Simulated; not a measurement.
The system is YbCu2Si2.

```
CELL_PARAMETERS angstrom
-2.01830 2.01830 4.90160
2.01830 -2.01830 4.90160
2.01830 2.01830 -4.90160
ATOMIC_POSITIONS crystal
Yb 0.00000 0.00000 0.00000
Cu 0.25000 0.75000 0.50000
Cu 0.75000 0.25000 0.50000
Si 0.38076 0.38076 0.00000
Si 0.61924 0.61924 0.00000
```

The cell comes from a database or a generator and needn't be the stable form of this composition.

Below is the output of the program for this cell. Logs are shortened: lines on timing, memory, paths and dates and some standing lists are left out, and cuts for length are marked.

```text
Warning: where an SCF of this run starts from atoms to list the orders of its open shells, Yb (site 0, from 0) starts with 0.44 μB on its 4f shell and 0.44 μB on its 5d shell, in the place of the 1.00 μB that the deck gives it: its open shells can hold no more by Hund's first rule. To start from spheres of the given moment, type scf.initial_density.shell_occupations: []
Warning: RAYON_NUM_THREADS=2 ignored (pool sized by the plan → 2); use --threads N
Engine: dft, x86_64-unknown-linux-gnu
Pseudopotentials: kind: paw
Pseudopotential: Yb, paw, valence charge 24, recommended cutoff 420 eV (normal), Yb.paw
Pseudopotential: Cu, paw, valence charge 19, recommended cutoff 420 eV (normal), Cu.paw
Pseudopotential: Si, paw, valence charge 4, recommended cutoff 420 eV (normal), Si.paw
Functional definition: PBEsol
  exchange = pbesol_x
  correlation = pbesol_c
Crystal: 5 atoms, lattice volume = 79.867 Å³
Basis set: ecut = 420 eV, 1581 PW (Γ), exchange–correlation on 80×80×80 points (8 copies of the dense FFT grid, shifted against one another)
Bands: 44, of which v1, the nominal top of the filled ones, is band 35 counted from 1 (34 counted from 0)
Symmetry: 16 space group operations
Space group: I4/mmm (ITA 139), of the structure as read, at distance tolerance 4.3e-5 Å
Magnetic group: BNS 139.531 (UNI 1191), of the structure as read, at distance tolerance 4.3e-5 Å
k-points: 75 of 729
Non-local potential: Yb, projectors of the file, l = 0: 3, l = 1: 2, l = 2: 2, l = 3: 3
Non-local potential: Cu, projectors of the file, l = 0: 3, l = 1: 2, l = 2: 3, l = 3: 1
Non-local potential: Si, projectors of the file, l = 0: 2, l = 1: 2, l = 2: 2
[... 42 lines left out ...]
E sigma→0 (E₀):  -28099.730684 eV
Entropy (-TS):   -0.030119 eV (-6.024 meV/atom)
Fermi energy:    13.286902 eV
--- Per-component energies (eV) ---
  E_band       = -743.354087
  E_kinetic    = 1042.718845
  E_local      = -16138.379905  (includes V_loc(G=0)·N_el)
  E_nonlocal   = 1369.965796
  E_hartree    = 7142.346753
  E_xc         = -454.941168
  E_vxc        = -534.428720  (∫ρ·V_xc dr)
  E_paw        = -11474.750057  (= ΣΔE_a)
  E_vpaw       = -767.927068  (= ΣTr[D̂ρ^β])
  E_aug_tail   = 0.000559  (compensation charges beyond the density's cutoff)
  E_ewald      = -9588.281168
  E_core_change = 1.604720  (= ΣΔE_core)
  E_smearing   = -0.030119  (= −TS)
  E_closure    = 0.000000  (closes the sum)
  Σ components = -28099.745743   (vs F -28099.745743, Δ=0.00e0)
--- Forces (eV/Å), atoms counted from 1 ---
  atom   1  Yb    -0.00000000     0.00000000     0.00000000
  atom   2  Cu     0.00000000     0.00000000     0.00000000
  atom   3  Cu     0.00000000     0.00000000     0.00000000
  atom   4  Si     0.00000000     0.00000000    -0.14943257
  atom   5  Si     0.00000000     0.00000000     0.14943257
  max |Σ_I F_I| component: 6.94e-17 eV/Å
--- Stress (GPa, compression-positive) ---
       -5.994114      -0.000000      -0.000000
       -0.000000      -5.994114      -0.000000
        0.000000      -0.000000      -3.091430
  P = ⅓ Tr σ = -5.0266 GPa (-50.266 kbar)
--- Band table (eV; the first three rows and the last of 150) ---
  k-point 0 ↑: bands = ["-99.6659", "-99.6642", "-57.1901", "-57.1877", "-57.1795", "-57.1795", "-57.1658", "-57.1658", "-37.9040", "-10.2121", "-10.1754", "-10.1754", "2.2439", "6.5563", "7.4146", "9.0126", "9.0126", "9.1571", "9.8946", "9.9019", "9.9019", "10.0484", "10.2863", "10.3744", "10.7138", "11.7819", "11.7819", "12.7748", "12.7748", "12.8907", "12.9204", "12.9897", "12.9897", "12.9985", "13.3284", "14.3655", "14.3655", "15.8495", "16.8508", "16.8882", "17.1789", "18.7607", "19.9349", "19.9349"]
  k-point 1 ↑: bands = ["-99.6658", "-99.6643", "-57.1900", "-57.1878", "-57.1796", "-57.1777", "-57.1676", "-57.1657", "-37.9036", "-10.2098", "-10.1873", "-10.1848", "2.4618", "6.5239", "7.5745", "8.8279", "9.0690", "9.2341", "9.5961", "9.7976", "10.0180", "10.2247", "10.2882", "10.3359", "10.3736", "11.5432", "11.6968", "12.5163", "12.6866", "12.9319", "12.9408", "12.9584", "12.9873", "12.9873", "13.0011", "13.5225", "15.3646", "16.8575", "16.8716", "17.1279", "18.4665", "18.7130", "19.9142", "20.0135"]
  k-point 2 ↑: bands = ["-99.6655", "-99.6645", "-57.1896", "-57.1882", "-57.1800", "-57.1733", "-57.1720", "-57.1653", "-37.9025", "-10.2148", "-10.2085", "-10.2041", "3.0435", "6.4693", "7.7758", "8.6323", "9.1006", "9.2280", "9.3670", "9.4585", "9.9514", "10.0840", "10.0936", "10.1763", "10.5439", "11.3782", "11.5317", "11.8680", "12.3517", "12.9166", "12.9415", "12.9678", "12.9744", "12.9816", "12.9980", "13.0434", "16.9753", "17.0693", "17.2719", "17.7360", "18.4278", "18.7820", "18.9772", "19.9606"]
  k-point 74 ↓: bands = ["-99.6658", "-99.6642", "-57.1900", "-57.1878", "-57.1790", "-57.1790", "-57.1662", "-57.1662", "-37.9037", "-10.2208", "-10.1876", "-10.1743", "3.6849", "3.8931", "8.2460", "9.0372", "9.0556", "9.2081", "9.5052", "9.5841", "9.7318", "9.8805", "10.2561", "10.5703", "10.9435", "11.7008", "12.8247", "12.8848", "12.9158", "12.9235", "12.9436", "12.9832", "13.0958", "13.3328", "13.8185", "15.2571", "15.6874", "16.0219", "16.7110", "16.8759", "16.9687", "18.4085", "18.5223", "18.8189"]
```

Problem. What input gives this log?

Solution. Single point with PBEsol, collinear spin, ferromagnetic start. The files as run (others can give the same):

input.yaml
```yaml
crystal:
  lattice:
    - [-2.018301, 2.018301, 4.901601]
    - [2.018301, -2.018301, 4.901601]
    - [2.018301, 2.018301, -4.901601]
  atoms:
    - { symbol: Yb, position: [0.0, 0.0, 0.0], spin: 1.0 }
    - { symbol: Cu, position: [0.25, 0.75, 0.5], spin: 0.6 }
    - { symbol: Cu, position: [0.75, 0.25, 0.5], spin: 0.6 }
    - { symbol: Si, position: [0.38076, 0.38076, 0.0] }
    - { symbol: Si, position: [0.61924, 0.61924, 0.0] }
hamiltonian:
  xc: pbesol
  pseudopotentials: { kind: paw }
magnetization:
  spin_polarized: true
kpoints:
  mp_grid: { grid: [9, 9, 9] }
scf:
  occupations: { method: fermi_dirac, width: 0.05 }
output:
  forces: true
  stress: true
  eigenvalues: true
```

Potentials or basis: built-in PAW.
Run with:
```console
$ dft run input.yaml --threads 2 --pin off --max-ram 5632MiB --backend cpu --events-out ev --progress --plain --runs-dir out
```

Caveat: spin-orbit coupling is left out, which moves the levels of the heavy elements; without U or exact exchange the f levels are misplaced, which can close gaps and shift moments and volumes; the PAW data sets come from PBE, with cores solved anew for the run's functional, which leaves a small shift of forces and pressure; the starting moments weren't kept.
